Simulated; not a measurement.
BN with Be replacing B: Gradients around a point defect

Defect: Be replacing B, cell charge -1, 54 atoms; a supercell of BN (zinc blende type, F-43m) built from an entry of the Crystallography Open Database (COD), with the ions relaxed around the defect (PBE).

Space group F-43m (No. 216); a = 10.8450 Å.

```csv
site,Wyckoff,site symmetry,x,y,z
Be,4a,-43m,0.0000,0.0000,0.0000
B2,48h,..m,0.1662,0.9982,0.1662
B5,16e,.3m,0.3331,0.8331,0.1669
B9,16e,.3m,0.6665,0.6665,0.3335
B15,24f,2.mm,0.5000,0.6671,0.5000
N28,16e,.3m,0.0874,0.9126,0.0874
N29,24g,2.mm,0.2500,0.9168,0.2500
N33,48h,..m,0.5832,0.7500,0.4168
N41,16e,.3m,0.4167,0.5833,0.4167
N54,4c,-43m,0.7500,0.2500,0.7500
```

One atom of each set is listed; the run and its k-mesh use a cell of 54 atoms with edges of 7.67, 7.67, 7.67 Å.

Computed with an electronic-structure code: DFT, PBE, plane waves and PAW (field gradients read without the response of the frozen cores, which leaves them typically 4 to 6 % off), scalar-relativistic, 420 eV cutoff, Γ-centred 4×4×4 k-points, Fermi–Dirac smearing 0.01 eV, cell charge -1.

V_zz is the principal component of the electric field gradient with the largest magnitude, η = (V_xx − V_yy)/V_zz and C_Q = eQV_zz/h.

Moments used: Q(9Be) = 52.88 mb; Q(14N) = 20.44 mb; Q(11B) = 40.59 mb.

(1) What gradients do the nuclei at and around the defect feel?

## Answers

(1) The run is not spin-polarised.

```
site  atoms alike  distance (Å)  V_zz (10²¹ V/m²)     η  C_Q (MHz)
  Be            1          0.00              0.00     –          0
 N28            4          1.64             -4.38  0.00      -2.16
  B2           12          2.55             -0.43  0.48     -0.423
 N33           12          3.00              0.14  0.12      0.069
 B15            6          3.61            -0.086  0.89     -0.085
 N29            6          3.94             -0.72  0.41     -0.355
  B5            4          4.43             0.088  0.00      0.087
 N41            4          4.70             0.009  0.00      0.005
```

The nearest sites are listed, then the nearest (where missing) and the farthest of each element: 8 of 10 sites, with |V_zz| up to 0.055 on the others.

In the pure host every site is cubic and has no gradient, so all of these come from the defect and its images; values under about 0.05 can also be noise of the relaxation.

The impurity has 4 N at 1.64 Å.

The defect repeats with the cell of 54 atoms, so it feels its images. N29, B5 and N41 lie about as near to a second image as to the first, so V_zz and η there (zeros too) aren't those beside a lone defect. The relaxation keeps the site symmetry -43m of the start, so the impurity can't leave its site; a start off the site could end lower. A uniform background compensates the cell's charge. Where η is near 1 the sign of V_zz means little.

Run time: the run behind this (54 atoms in its input) took 81 s (wall time) on 4 threads of Arm Neoverse V1, with a peak memory of 1.6 GiB. Command: `dft run input.yaml --threads 4 --pin off --max-ram 8192MiB --backend cpu --events-out ev --progress --plain --runs-dir out`. The machine was shared with other jobs. The program was a development build.
